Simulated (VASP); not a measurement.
PtSe2: relaxation of cell and atoms with LDA

Slab: PtSe2, a slab with vacuum.

```
Se Pt
1.0
     3.70933    0.00000    0.00000
    -1.85466    3.21237    0.00000
     0.00000    0.00000   25.59300
Se Pt
4 2
Direct
  0.66667 0.33333 0.35507
  0.33333 0.66667 0.45480
  0.66667 0.33333 0.54520
  0.33333 0.66667 0.64493
  0.00000 0.00000 0.40538
  0.00000 0.00000 0.59462
```

| Item | Value |
| --- | --- |
| Program | VASP 6.6.1 |
| Task | relaxation of cell and atoms |
| Functional | LDA |
| Potentials or basis | VASP PAW LDA potentials, release 64 (Se, Pt) |
| Cutoff | 600 eV |
| k mesh | 9 × 9 × 1 |
| Occupations | gaussian, width 0.03 eV |
| Spin | no spin polarisation |
| Further INCAR settings | ALGO = Normal; EDIFF = 1e-07; IBRION = 2; EDIFFG = -0.005; NSW = 90; ISIF = 3 |

The relaxed volume is 50.84 Å³/atom. The relaxed cell is a = 3.710 Å, b = 3.710 Å, c = 25.593 Å, α = 90.00°, β = 90.00°, γ = 120.00°. The space group after relaxing (to 0.05 Å) is P-3m1 (No. 164) and the energy gained by relaxing is 0.0 meV/atom. The ionic steps are 3 and the largest force after relaxing is 0.003 eV/Å. The band gap on the k mesh is 0.28 eV, indirect (least direct gap 0.73 eV).

Forces in eV/Å, atoms in the order of the input:
```
Se   0.000  0.000  0.001
Se   0.000  0.000  0.000
Se   0.000  0.000  0.000
Se   0.000  0.000 -0.001
Pt   0.000  0.000  0.003
Pt   0.000  0.000 -0.003
```

Final structure:
```
CELL_PARAMETERS angstrom
3.70977 0.00000 0.00000
-1.85489 3.21276 0.00000
0.00000 0.00000 25.59300
ATOMIC_POSITIONS crystal
Se 0.66667 0.33333 0.35506
Se 0.33333 0.66667 0.45480
Se 0.66667 0.33333 0.54520
Se 0.33333 0.66667 0.64494
Pt 0.00000 0.00000 0.40539
Pt 0.00000 0.00000 0.59461
```

Levels at points of the mesh, in eV from the valence-band top:
| k point | band 20 | band 21 | band 22 | band 23 | band 24 | band 25 |
| --- | --- | --- | --- | --- | --- | --- |
| (0.00, 0.00, 0.00) | -1.00 | -1.00 | -0.28 | 1.69 | 1.69 | 2.27 |

Run time: 2.5 min on 2 MPI ranks on Intel(R) Xeon(R) Platinum 8375C CPU @ 2.90GHz (Ice Lake), with other jobs on the host, peak memory 0.42 GiB a rank.

Caveat: spin-orbit coupling is left out, which moves the levels of the heavy elements. A hybrid or GW would open this gap; LDA tends to underestimate it.
